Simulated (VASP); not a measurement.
Runs of VASP 6.6.1 on MgF2. Symmetry: Pa-3, No. 205, cubic system. The conventional cell has a = 4.937 Å, b = 4.937 Å, c = 4.937 Å, α = 90.00°, β = 90.00°, γ = 90.00°. Around Mg (site symmetry -3) lie 6 F at 2.02 Å. F (site symmetry 3) is surrounded by 3 Mg at 2.02 Å. The cell comes from a database or a generator and needn't be the stable form of this composition.

| level | potentials or basis | k mesh | cutoff (eV) | smearing | gap on the mesh (eV) | pressure (GPa) |
| --- | --- | --- | --- | --- | --- | --- |
| PBEsol | VASP PAW PBE potentials, release 64 (Mg, F) | 4 × 4 × 4 | 700 | gaussian 0.02 eV | 6.87 | 0.0 |
| PBEsol | VASP PAW PBE potentials, release 64 (Mg, F_h) | 4 × 4 × 4 | 900 | gaussian 0.02 eV | 6.87 | -0.6 |
| PBEsol | VASP PAW PBE potentials, release 64 (Mg, F) | 6 × 6 × 6 | 520 | gaussian 0.02 eV | 6.86 | 0.2 |
| r2SCAN | VASP PAW PBE potentials, release 64 (Mg, F) | 4 × 4 × 4 | 520 | gaussian 0.02 eV | 7.98 | (a) |
| PBEsol | VASP PAW PBE potentials, release 64 (Mg, F) | 4 × 4 × 4 | 520 | gaussian 0.5 eV | 6.86 | 0.2 |

Alike in all rows: task single point; no spin polarisation; cell as given.

Question: Fill in the values left out.

Answer: (a) -1.4.

Caveats: the PAW data sets were made with another functional, which shifts forces and pressure a little; the cutoff is under 1.25 times the usual one of these potentials, so pressure, stress and relaxed cells hold a basis-set (Pulay) error (some runs).

A k mesh can miss the band edges.

Wall-clock times with 12 atoms in the input: PBEsol single point (4 runs), 42 to 83 s each; r2SCAN single point, 3.2 min. They ran on one MPI rank of Intel Xeon Platinum 8488C (Sapphire Rapids). Launch command: `mpirun -np 1 vasp_std > vasp.out`. Each time covers all that its run computed. The hosts were shared with other jobs.
